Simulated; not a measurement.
The following input was run with an electronic-structure code.

```yaml
crystal:
  lattice:
    - [-1.5129175761, 1.8952447487, 4.6335664981]
    - [1.5129175761, -1.8952447487, 4.6335664981]
    - [1.5129175761, 1.8952447487, -4.6335664981]
  atoms:
    - { symbol: Li, position: [0.3014194076, 0.3014194076, 0.0] }
    - { symbol: Li, position: [0.6985805924, 0.6985805924, 0.0] }
    - { symbol: Pd, position: [0.0, 0.0, 0.0] }
    - { symbol: O, position: [0.1502900592, 0.6502900592, 0.5] }
    - { symbol: O, position: [0.8497099408, 0.3497099408, 0.5] }
basis:
  ecutwfc: 420
kpoints:
  mp_grid: { grid: [12, 12, 12] }
hamiltonian:
  xc: pbe
scf:
  occupations: { method: gaussian, width: 0.02 }
  n_extra_bands: 20
output:
  forces: false
  stress: false
  eigenvalues: true
  optics: { e_range: [0, 14], sigma: 0.1, nscf_kmesh: { grid: [18, 18, 18] } }
checkpoint:
  read: start.run
  write: ck
  compress: false
  write_wavefunctions: false
  write_every: 100000
```

Command:
```bash
dft run input.yaml --threads 1 --pin off --max-ram 2560MiB --backend cpu --events-out ev --progress --plain --runs-dir out
```

These are results of DFT PBE, scalar-relativistic, plane waves, PAW, not measurements.

Abridged output:

```
Warning: checkpoint.read: basis.xc_grid differs: saved 2, current 1 (points along each axis for each point of the dense box; ...
scf.n_extra_bands = 20 over 18 filled bands (N_el = 36.0): the run solves 38 bands
Pseudopotentials: kind: paw
Pseudopotential: Li, paw, valence charge 3, recommended cutoff 420 eV (normal)
Pseudopotential: Pd, paw, valence charge 18, recommended cutoff 420 eV (normal)
Pseudopotential: O, paw, valence charge 6, recommended cutoff 420 eV (normal)
Functional definition: PBE
Crystal: 5 atoms, lattice volume = 53.144 Å³
Basis set: ecut = 420 eV, 1057 PW (Γ)
Bands: 38, of which v1, the nominal top of the filled ones, is band 18 counted from 1 (17 counted from 0)
Symmetry: 8 space group operations
Space group: Immm (ITA 71), of the structure as read, at distance tolerance 3.8e-5 Å
k-points: 280 of 1728
Initial density: read from a saved state, or passed on in memory by an earlier SCF of this step, an earlier step, the calling program or the single point that the run made first
Initial wavefunctions: pseudopotential atomic-orbital guess
Functional: x = pbe(κ = 0.804, μ = 0.21951497), c = pbe(β = 0.06672455)
SCF iter   1: F=—  HF=-8518.985333 eV  |F-HF|=—  |Δ(HF+E_count)|=         —  Δρ=1.84e-5  dr2=6.35e-8  ethr=8.90e-8  ⟨swp⟩=4.4  Hψ=79937  notcnv=0
SCF iter   2: F=—  HF=-8518.985333 eV  |F-HF|=—  |Δ(HF+E_count)|=   7.92e-8  Δρ=9.20e-6  dr2=1.71e-8  ethr=1.76e-10  ⟨swp⟩=2.0  Hψ=13633  notcnv=0
SCF iter   3: F=—  HF=-8518.985333 eV  |F-HF|=—  |Δ(HF+E_count)|=   3.61e-8  Δρ=5.84e-6  dr2=1.21e-8  ethr=4.74e-11  ⟨swp⟩=2.0  Hψ=13028  notcnv=0
SCF iter   4: F=—  HF=-8518.985333 eV  |F-HF|=—  |Δ(HF+E_count)|=   1.00e-8  Δρ=3.48e-6  dr2=7.47e-9  ethr=3.36e-11  ⟨swp⟩=2.0  Hψ=12924  notcnv=0
SCF iter   5: F=—  HF=-8518.985333 eV  |F-HF|=—  |Δ(HF+E_count)|=  4.47e-10  Δρ=6.13e-7  dr2=1.47e-10  ethr=2.07e-11  ⟨swp⟩=1.0  Hψ=10628  notcnv=0
SCF iter   6: F=-8518.985333 eV  HF=-8518.985333 eV  |F-HF|=1.82e-12  |Δ(HF+E_count)|=  1.18e-10  Δρ=5.15e-8  dr2=8.01e-13  ethr=1.00e-12  ⟨swp⟩=1.9  Hψ=25877  notcnv=0
SCF 1 converged in 6 iterations: F = -8518.985333 eV  dr2 = 8.01e-13
SCF converged after 6 iterations
Free energy (F): -8518.985333 eV
Harris-Foulkes:  -8518.985333 eV  (|F-HF|=1.82e-12)
Internal energy: -8518.985333 eV  (E = F + TS)
E sigma→0 (E₀):  -8518.985333 eV
Fermi energy:    8.536837 eV
--- Per-component energies (eV) ---
  E_band       = -486.309462
  E_kinetic    = 907.252446
  E_local      = -3748.255959  (includes V_loc(G=0)·N_el)
  E_nonlocal   = 247.711217
  E_hartree    = 1479.986110
  E_xc         = -338.100354
  E_vxc        = -428.049024  (∫ρ·V_xc dr)
  E_paw        = -4107.784042  (= ΣΔE_a)
  E_vpaw       = -424.945395  (= ΣTr[D̂ρ^β])
  E_aug_tail   = 0.005037  (compensation charges beyond the density's cutoff)
  E_ewald      = -2959.799789
  E_smearing   =  0.000000  (= −TS)
--- Band table (eV; the first three rows and the last of 280) ---
  k-point 0: bands = ["-76.1747", "-42.1639", "-42.1399", "-41.3505", "-36.2544", "-36.1752", "-10.2517", "-9.2962", "1.8691", "2.4177", "3.3578", "5.2390", "5.4450", "5.7716", "5.8733", "6.6380", "6.6834", "7.5336", "9.8083", "11.0822", "13.9551", "18.4281", "18.6061", "20.0186", "21.6361", "21.7889", "22.2957", "22.2983", "27.4785", "27.6322", "27.9372", "28.9322", "29.7999", "29.9039", "30.2681", "30.9403", "31.0912", "31.2121"]
  k-point 1: bands = ["-76.1743", "-42.1630", "-42.1459", "-41.3503", "-36.2511", "-36.1772", "-10.2073", "-9.3257", "1.9813", "2.4598", "3.4170", "4.9545", "5.2015", "5.7545", "5.8126", "6.7800", "6.8758", "7.4947", "9.7936", "11.2821", "14.2400", "17.4374", "19.3539", "19.8513", "21.3513", "21.8721", "22.2337", "22.3072", "26.6003", "27.4112", "27.8903", "28.9389", "29.7881", "29.9784", "30.4371", "31.0253", "31.2659", "31.8065"]
  k-point 2: bands = ["-76.1733", "-42.1622", "-42.1605", "-41.3498", "-36.2420", "-36.1825", "-10.0833", "-9.4054", "2.2993", "2.5745", "3.6026", "4.4252", "4.5205", "5.4387", "6.1564", "7.0459", "7.1247", "7.3652", "9.7943", "11.6775", "14.9655", "16.7195", "19.0045", "19.2691", "20.6128", "21.6563", "22.9494", "23.1955", "24.9439", "27.3088", "27.6273", "27.9086", "29.0700", "30.1158", "31.0419", "31.0829", "31.4623", "32.4280"]
  k-point 279: bands = ["-76.1747", "-42.1641", "-42.1399", "-41.3505", "-36.2535", "-36.1755", "-9.9411", "-9.6598", "2.5551", "2.6543", "3.9498", "4.3074", "4.8909", "5.1624", "5.4987", "6.2099", "6.6408", "7.9166", "10.3176", "12.4675", "13.8659", "18.8968", "19.7030", "19.8074", "20.5004", "21.0848", "21.7197", "24.9104", "25.1457", "25.6132", "26.3437", "26.6530", "28.2522", "29.2097", "30.5490", "31.5644", "32.2354", "33.2645"]
```

Self-consistency was reached.

The run starts from the saved density of an earlier one, so iterations and time are fewer than from atoms.

The run behind this (5 atoms in its input) needed 7.9 min of wall time on one thread (processor not recorded). The program was a development build.
